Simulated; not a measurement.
## Polymorphs of BW₂

All numbers below come from DFT PBE, scalar-relativistic, plane waves, PAW. All cells share a 420 eV cutoff and Γ-centred k meshes spaced at most about 0.3 Å⁻¹ (about 0.25 or finer for metals, 2π included). No spin polarisation.

The zero of energy is the elements' standard structures at the same level; no fitted shifts are applied.

These are static total energies at zero pressure. Only the structures computed here compete, so a lower one can exist. Spin–orbit coupling, which can matter for W, is left out.

Invented guesses and database cells were relaxed alike, and ends that match in structure were merged. ΔE counts from the first row. Coordination counts B atoms around W (those within 1.25 times the shortest such distance or 1.15 times the sum of covalent radii; a plus sign parts nearer from farther groups; the shortest distance is added where it is long for a bond; a slash parts the counts of unlike sites). The ends were matched against large subsets of the Crystallography Open Database and the Materials Project, so a missing match doesn't prove that a structure is unreported.

```csv
#,reached from,type and space group,atoms,Å³/atom,coordination,ΔE (meV/atom),gap on mesh (eV),in databases
1,a cell as deposited in COD,I4/mcm (No. 140),6,12.4,W 4,0,0.00,COD
2,CaCl2 type (Pnnm),"marcasite, Pnnm (No. 58)",6,13.2,W 3,146,0.00,no match
3,cadmium chloride type (R-3m),"cadmium chloride, R-3m (No. 166)",3,13.1,W 3,226,0.00,no match
4,random cell,P4/nmm (No. 129),6,13.1,W 1/5,243,0.00,no match
5,fluorite type (Fm-3m),"fluorite, Fm-3m (No. 225)",3,13.7,W 4,700,0.00,no match
6,ThSi2 type (I4_1/amd),I4_1/amd (No. 141),6,13.3,W 4,738,0.00,no match
7,random cell with space group P222_1,Cmmm (No. 65),3,13.7,W 2+2,880,0.00,no match
8,random cell,P6/mmm (No. 191),6,14.3,W 4/12 from 3.6 Å,907,0.00,no match
9,ZnCl2 type (P4_2/nmc),P4_2/nmc (No. 137),6,14.6,W 2,1191,0.00,no match
10,random cell,Immm (No. 71),6,15.7,W 2,1520,0.00,no match
11,Li2Pt type (P6/mmm),P6/mmm (No. 191),3,14.4,W 6,1749,0.00,no match
12,LiPt2 type (Fd-3m),"cubic Laves (C15), Fd-3m (No. 227)",6,15.9,W 6 from 3.0 Å,2169,0.00,no match
```

The lowest: Space group I4/mcm (No. 140), tetragonal, a = 5.580 Å, c = 4.791 Å. B is surrounded by 8 W at 2.39 Å and 2 B at 2.40 Å; W is surrounded by 4 B at 2.39 Å, 3 W at 2.68–2.71 Å and 8 W at 2.93–3.06 Å. Its energy over the elements is −0.26 eV/atom. It is a structure that the Crystallography Open Database (COD) lists.

```yaml
crystal:
  lattice:
    - [-2.78976, 2.78976, 2.39557]
    - [2.78976, -2.78976, 2.39557]
    - [2.78976, 2.78976, -2.39557]
  atoms:
    - { symbol: B, position: [0.25000, 0.25000, 0.00000] }
    - { symbol: B, position: [0.75000, 0.75000, 0.00000] }
    - { symbol: W, position: [0.67013, 0.17013, 0.84025] }
    - { symbol: W, position: [0.17013, 0.32987, 0.50000] }
    - { symbol: W, position: [0.32987, 0.82987, 0.15974] }
    - { symbol: W, position: [0.82987, 0.67013, 0.50000] }
```

The second: Space group Pnnm (No. 58), orthorhombic, a = 4.760 Å, b = 5.394 Å, c = 3.080 Å. B has 6 W at 2.16–2.18 Å; W is surrounded by 3 B at 2.16–2.18 Å, 1 W at 2.77 Å and 11 W at 3.02–3.11 Å. Counting B atoms around W, the first has W 4 and the second has W 3. Cells relaxed within their symmetry can be saddle points. Some types were kept out of the candidates beforehand, so the set may lack a known form.
